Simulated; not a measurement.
A sound run on Pt (P63/mmc), total moment held at 2.4 μB (DFT, PBE, all-electron LAPW, scalar-relativistic):

```yaml
crystal:
  lattice:
    - [2.7606656158, 0.0, 0.0]
    - [-1.3803328079, 2.3908065546, 0.0]
    - [0.0, 0.0, 4.792134]
  atoms:
    - { symbol: Pt, position: [0.6666666667, 0.3333333333, 0.75], spin: 1.2 }
    - { symbol: Pt, position: [0.3333333333, 0.6666666667, 0.25], spin: 1.2 }
magnetization:
  spin_polarized: true
  initial_magnetization: 2.4
  spin_locking: { lock_magnetization: hard }
kpoints:
  mp_grid: { grid: [12, 12, 6] }
scf:
  occupations: { method: fermi_dirac, width: 0.03 }
  lower_state_search: "off"
hamiltonian:
  xc: pbe
  pseudopotentials: { kind: all_electron, lapw: { basis_error: 0.001 } }
output:
  forces: true
  stress: true
  eigenvalues: false
```

It converged in 9 iterations. Site moments (μB): Pt1 1.17, Pt2 1.17. Cell moment 2.40 μB. Pressure 6.69 GPa.

A copy of this input with one fault was run (output keys and an iteration cap apart), and the program printed:

```
Error: YAML parse error: error: line 10 column 19: invalid boolean (strict mode expects true/false)
  --> <input>:10:19
   |
 8 |     - { symbol: Pt, position: [0.3333333333, 0.6666666667, 0.25], spin: 1.2 }
 9 | magnetization:
10 |   spin_polarized: many
   |                   ^ invalid boolean (strict mode expects true/false)
11 |   initial_magnetization: 2.4
12 |   spin_locking: { lock_magnetization: hard }
   |
```

Question: What kind of fault is it?

Answer: It is a value of the wrong type:
```diff
-  spin_polarized: true
+  spin_polarized: many
+  max_iter: 100
```
